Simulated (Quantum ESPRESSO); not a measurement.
## InRh: equation of state with r2SCAN

The system is InRh.

```
In Rh
1.0
     3.19600    0.00000    0.00000
     0.00000    3.19600    0.00000
     0.00000    0.00000    3.19600
In Rh
1 1
Direct
  0.50000 0.50000 0.50000
  0.00000 0.00000 0.00000
```

| Quantity | Value |
| --- | --- |
| Program | Quantum ESPRESSO 7.5 |
| Task | equation of state |
| Functional | r2SCAN |
| Potentials or basis | SG15 PBE 1.2 |
| Cutoff | 952 eV |
| Density cutoff | 3810 eV |
| k mesh | 6 × 6 × 6 |
| Occupations | fermi-dirac, width 0.05 eV |
| Spin | no spin polarisation |
| Symmetry | off |
| Mixing beta | 0.5 |
| Most SCF iterations | 120 |
| SCF threshold | 1e-08 Ry |

```
Equilibrium volume                      : 16.19 Å³/atom
Bulk modulus                            : 172 GPa
Pressure derivative of the bulk modulus : 5.5
```

Energy against volume, from the lowest point:
| volume (Å³/atom) | energy (meV/atom) |
| --- | --- |
| 15.343 | 26.37 |
| 15.670 | 9.19 |
| 15.996 | 0.73 |
| 16.323 | 0.00 |
| 16.649 | 5.97 |
| 16.976 | 17.81 |
| 17.302 | 34.89 |

All runs of the series together: 29 min on 2 threads of Arm Neoverse N1, with other jobs on the host.

Caveat: the k mesh is coarse; the potentials were made for another functional, which shifts forces and pressure.
